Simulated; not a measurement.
WO₃: do the settings matter for the field gradients?

Cell: a computed structure from the Materials Project (it need not be an observed phase) whose atoms were relaxed with PBE, the cell held.

Space group P4/ncc:1 (No. 130); a = 5.2366, c = 7.8992 Å.

| site | Wyckoff | site symmetry | x | y | z |
| --- | --- | --- | --- | --- | --- |
| W | 4c | 4.. | 0.0000 | 0.5000 | 0.2161 |
| O5 | 8f | ..2 | 0.2982 | 0.2982 | 0.7500 |
| O13 | 4c | 4.. | 0.0000 | 0.5000 | 0.9938 |

One atom of each set is listed.

Reference run. All values are calculated (DFT, PBE, plane waves and PAW, scalar-relativistic, 420 eV cutoff, Γ-centred 4×4×3 k-points, Fermi–Dirac smearing 0.02 eV), not measured.

Task: The input is changed as follows: `total_charge`: not typed → -1. What happens to V_zz (10²¹ V/m²) and η?

Result: 

```
site  V_zz reference  η reference  V_zz changed  η changed
   W           17.51         0.00          22.5       0.00
  O5            4.57         0.47          4.47       0.27
 O13            1.71         0.00          1.86       0.00
```

The largest change of V_zz is on W, from 17.51 to 22.5. In per cent, |V_zz| changes by +28 on W, -2 on O (all sites that start above 2). Where |V_zz| stays above 0.1, η moves most on O5, from 0.47 to 0.27. The changed cell holds a charge of -1 on a uniform background, so it isn't the neutral crystal. It has an odd number of electrons and no spin polarisation, so the extra carrier is shared by both spins and spread out, where a real one carries spin and can localise. At these positions, which the reference run relaxed to, the changed run has forces up to 0.8 eV/Å, so its atoms aren't at their own equilibrium. The gap no longer holds the Fermi energy in the changed run, so its gradients also hang on the k-mesh and the smearing.

On the reference run: Without spin–orbit coupling the gradients at and beside W can be off by some per cent, at some sites by more.

Cost: of two timed runs behind this (inputs of 16 atoms), the shorter took 37 s of wall time and the longer 72 s, on one thread of Arm Neoverse N1. Launch command: `dft run input.yaml --threads 1 --pin off --max-ram 3072MiB --backend cpu --events-out ev --progress --plain --runs-dir out`. The hosts were shared with other jobs. The program was a development build.
